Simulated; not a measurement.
The system is RbVF3.

```xyz
5
Lattice="4.1820 0.0000 0.0000 0.0000 4.1820 0.0000 0.0000 0.0000 4.1820" Properties=species:S:1:pos:R:3 pbc="T T T"
Rb    0.0000    0.0000    0.0000
V     2.0910    2.0910    2.0910
F     2.0910    0.0000    2.0910
F     0.0000    2.0910    2.0910
F     2.0910    2.0910    0.0000
```

Alike in all runs: program unnamed; functional PBE; potentials or basis built-in PAW; cutoff 420 eV (not typed: the program's choice for these potentials); k mesh 6 × 6 × 6; occupations fermi-dirac, width 0.05 eV.

The same cell was started in several ways:

```tsv
start	free energy over the lowest (meV/atom)	net moment (μB)	site or absolute moments (μB)	gap
collinear spin, ferromagnetic start of up to 1.5 μB; fixed moment 1.5	220.3	1.50	Rb +0.00; V +1.13; F +0.02	-
collinear spin, ferromagnetic start of up to 2 μB; fixed moment 2	159.6	2.00	Rb +0.00; V +1.51; F +0.02	-
collinear spin, ferromagnetic start of up to 0.5 μB; fixed moment 0.5	294.2	0.50	Rb +0.00; V +0.38; F +0.01	-
collinear spin, ferromagnetic start of up to 1 μB; fixed moment 1	265.8	1.00	Rb +0.00; V +0.76; F +0.01	-
collinear spin, ferromagnetic start of up to 3 μB; fixed moment 3	0.0	3.00	Rb +0.00; V +2.23; F +0.03	-
collinear spin, program default start; fixed moment 0	303.8	0.00	-	-
collinear spin, ferromagnetic start of up to 4 μB; fixed moment 4	763.6	4.00	Rb +0.02; V +2.44; F +0.20	-
collinear spin, ferromagnetic start of up to 2.5 μB; fixed moment 2.5	84.5	2.50	Rb +0.00; V +1.88; F +0.03	-
```

All polarised runs hold their moment fixed, so the table maps the energy against it. A still lower state may exist.

Caveats: the total moment is fixed, so each spin has its own Fermi level.

Timing: 8 timed runs behind this (PBE single point; inputs of 5 atoms) took 1.8 to 3.9 s of wall time each (median 3.3 s), on 2 threads of AMD EPYC 7R43 (Zen 3). Launch command: `dft run input.yaml --threads 2 --pin off --max-ram 5632MiB --backend cpu --events-out ev --progress --plain --runs-dir out`. The hosts were shared, so the times are rough. The program was a development build.
